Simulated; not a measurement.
**TaS2, one cell by several methods**

```
CELL_PARAMETERS angstrom
3.38028 0.00000 0.00000
-1.69014 2.92741 0.00000
0.00000 0.00000 12.09700
ATOMIC_POSITIONS crystal
Ta 0.00000 0.00000 0.25000
Ta 0.00000 0.00000 0.75000
S 0.33333 0.66667 0.12120
S 0.66667 0.33333 0.62120
S 0.33333 0.66667 0.37880
S 0.66667 0.33333 0.87880
```

Atoms are numbered in the order listed.

The cell is COD entry 9007815, as deposited and not checked against the literature; nothing was relaxed. The listed cell was then made from it by scaling, straining or moving an atom.

Spin–orbit coupling is left out, though it moves levels of the heavy atoms by tenths of an eV or more.

All numbers are computed: DFT, PBE, PAW with the program's default frozen-core files, scalar-relativistic; DFT, PBE, all-electron LAPW, scalar-relativistic.

For PAW: a Γ-centred 7×7×2 k mesh, Fermi–Dirac smearing of 0.01 eV, cutoff 420 eV, no spin polarisation; the mesh is coarse along some axis. LAPW targets a basis error of 0.5 meV/atom. The runs share mesh, smearing and spin set-up. Plane-wave (PAW) pressures include the program's estimate of the Pulay term.

Stress and pressure are positive in compression.

The change that made this cell: equal xx and yy strain of +2 %.

PAW results:

```tsv
quantity	PAW
pressure (GPa)	-2.03
stress xx (GPa)	-3.21
stress zz (GPa)	0.34
force on S3, z (eV/Å)	0.247
```

Problem. What does LAPW (all electrons) give for the same quantities?

Solution. 
```json
{"quantity": "pressure (GPa)", "LAPW": "-1.95"}
{"quantity": "stress xx (GPa)", "LAPW": "-3.13"}
{"quantity": "stress zz (GPa)", "LAPW": "0.41"}
{"quantity": "force on S3, z (eV/Å)", "LAPW": "0.240"}
```

Timing: of two timed runs behind this (inputs of 6 atoms), the shorter took 1.9 s of wall time and the longer 26 s, on 2 threads of Intel Xeon 6975P-C (Granite Rapids). Launch command: `dft run input.yaml --threads 2 --pin off --max-ram 8192MiB --backend cpu --events-out ev --progress --plain --runs-dir out`. The hosts were shared with other jobs. The program was a development build.
